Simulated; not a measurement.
**MnRh: equation of state with r2SCAN**

The system is MnRh.

```
CELL_PARAMETERS angstrom
3.04400 0.00000 0.00000
0.00000 3.04400 0.00000
0.00000 0.00000 3.04400
ATOMIC_POSITIONS crystal
Rh 0.50000 0.50000 0.50000
Mn 0.00000 0.00000 0.00000
```

* Program: an electronic-structure code
* Task: equation of state
* Functional: r2SCAN
* Potentials or basis: all-electron LAPW, scalar-relativistic
* Basis error allowed: 0.001 eV/atom
* k mesh: 9 × 9 × 9
* Occupations: fermi-dirac, width 0.05 eV
* Spin: collinear spin, ferromagnetic start
* Starting moments: [0.6, 4.0] μB

```json
{
 "Equilibrium volume": "13.80 Å³/atom",
 "Bulk modulus": "187 GPa",
 "Pressure derivative of the bulk modulus": "6.5"
}
```

Energy against volume, from the lowest point:
```csv
volume (Å³/atom),energy (meV/atom)
13.257,14.04
13.539,3.17
13.821,0.00
14.103,3.54
14.385,12.83
14.667,27.01
14.949,45.33
```

All runs of the series together: 4 min on 2 threads of Arm Neoverse V2, on a shared host.
